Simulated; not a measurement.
Equation of state of YAlGe

A database entry relaxed whole under r2SCAN (Cmcm):

```yaml
crystal:
  lattice:
    - [2.01728, -5.23731, 0.00000]
    - [2.01728, 5.23731, 0.00000]
    - [0.00000, 0.00000, 5.75692]
  atoms:
    - { symbol: Y, position: [0.68972, 0.31028, 0.25000] }
    - { symbol: Y, position: [0.31028, 0.68972, 0.75000] }
    - { symbol: Al, position: [0.00000, 0.00000, 0.00000] }
    - { symbol: Al, position: [0.00000, 0.00000, 0.50000] }
    - { symbol: Ge, position: [0.39456, 0.60544, 0.25000] }
    - { symbol: Ge, position: [0.60544, 0.39456, 0.75000] }
```

The cell was scaled uniformly, its shape held, and the atoms relaxed at each volume with plane-wave PAW DFT (r2SCAN, 500 eV, 9×9×6 Γ-centred mesh, fermi-dirac occupations of width 0.100 eV; no spin, no spin-orbit coupling). One row is withheld.

```json
{"volume (Å³/atom)": "19.058", "energy over the lowest (meV/atom)": "21.9", "pressure (GPa)": "6.15"}
{"volume (Å³/atom)": "19.463", "energy over the lowest (meV/atom)": "?", "pressure (GPa)": "?"}
{"volume (Å³/atom)": "19.869", "energy over the lowest (meV/atom)": "2.2", "pressure (GPa)": "1.83"}
{"volume (Å³/atom)": "20.274", "energy over the lowest (meV/atom)": "0.0", "pressure (GPa)": "-0.02"}
{"volume (Å³/atom)": "20.680", "energy over the lowest (meV/atom)": "2.2", "pressure (GPa)": "-1.67"}
{"volume (Å³/atom)": "21.085", "energy over the lowest (meV/atom)": "8.5", "pressure (GPa)": "-3.16"}
{"volume (Å³/atom)": "21.491", "energy over the lowest (meV/atom)": "18.3", "pressure (GPa)": "-4.50"}
```

Problem. Fit the pressures of the other rows to the third-order Birch-Murnaghan form.

Solution. With f = [(V₀/V)^(2/3) − 1]/2 and P = 3B₀f(1 + 2f)^(5/2)[1 + 3(B₀′ − 4)f/2], least squares gives V₀ = 20.27 Å³ an atom, B₀ = 87.3 GPa and B₀′ = 4.3; the rows miss the fit by less than 0.01 GPa. The slope of the energies differs from these pressures by less than 0.05 GPa.

Problem. What does the withheld row hold?

Solution. The fit gives 3.87 GPa at 19.463 Å³; the run gave 3.87 GPa and 9.3 meV an atom.

Caveats: the shape of the cell was held, so B₀ is an upper bound where the axes differ in stiffness; 0 K, fixed nuclei; the symmetry was kept, and this need not be the phase that is stable at 0 K; one mesh for all volumes; pressure is positive in compression.

Cost: 8 timed runs behind this (inputs of 6 atoms) took 67 s to 2.4 min of wall time each (median 2.1 min), on 2 threads of Arm Neoverse V1. Launch command: `dft run input.yaml --threads 2 --pin off --max-ram 5632MiB --backend cpu --events-out ev --progress --plain --runs-dir out`. The hosts were shared, and the program was a development build.
